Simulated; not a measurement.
**NbRu: course of a relaxation**

Computed with DFT r2SCAN, scalar-relativistic, plane waves, PAW. (500 eV cutoff, 14×14×12 k-mesh, Gaussian smearing of 0.10 eV, no spin polarisation)

What was changed: uniaxial strain along c, with a, b and atoms relaxed: +2.0 %.

Command:

```bash
dft run input.yaml --threads 1 --pin off --max-ram 1331MiB --backend cpu --events-out ev --progress --plain --runs-dir out
```

Input:

```yaml
crystal:
  lattice:
    - [3.0327605012, 0.0, 0.0]
    - [0.0, 3.0327605012, 0.0]
    - [0.0, 0.0, 3.4647232972]
  atoms:
    - { symbol: Nb, position: [0.0, 0.0, 0.0] }
    - { symbol: Ru, position: [0.5, 0.5, 0.5] }
basis:
  ecutwfc: 500
kpoints:
  mp_grid: { grid: [14, 14, 12] }
hamiltonian:
  xc: r2scan
scf:
  occupations: { method: gaussian, width: 0.1 }
output:
  forces: true
  stress: true
  eigenvalues: true
relax:
  adjacent_minimum: "off"
  f_tol: 0.008
  max_steps: 40
  cell: { stress_tol: 0.015, fix: [c, angles] }
```

F is the free energy. Steps run on the plane waves of an earlier cell, but the last one, and at times one on the way, on a freshly chosen basis, so a repeated geometry can differ a little in energy. The held parts of the cell keep their stress, so P needn't end at zero.

Steps:

| step | F − F(1) (eV) | largest force component (eV/Å) | V (Å³/atom) | P (GPa) |
| --- | --- | --- | --- | --- |
| 1 | 0.0000 | 0.000 | 15.934 | -2.37 |
| 2 | 0.0008 | 0.000 | 15.766 | 0.20 |
| 3 | -0.0004 | 0.000 | 15.879 | -1.55 |
| 4 | -0.0003 | 0.000 | 15.879 | -1.55 |

Relaxed structure:

```
CELL_PARAMETERS angstrom
3.02754 0.00000 0.00000
0.00000 3.02754 0.00000
0.00000 0.00000 3.46472
ATOMIC_POSITIONS crystal
Nb 0.00000 0.00000 0.00000
Ru 0.50000 0.50000 0.50000
```

The structure is tetragonal, space group P4/mmm (No. 123). Conventional cell: a = 3.028 Å, b = 3.028 Å, c = 3.465 Å, α = 90.00°, β = 90.00°, γ = 90.00°. Around Nb (site symmetry 4/mmm) lie 8 Ru at 2.75 Å and 4 Nb at 3.03 Å. Ru (site symmetry 4/mmm) has 8 Nb at 2.75 Å and 4 Ru at 3.03 Å as nearest neighbours.

The run converged. The run took about 50 core-seconds.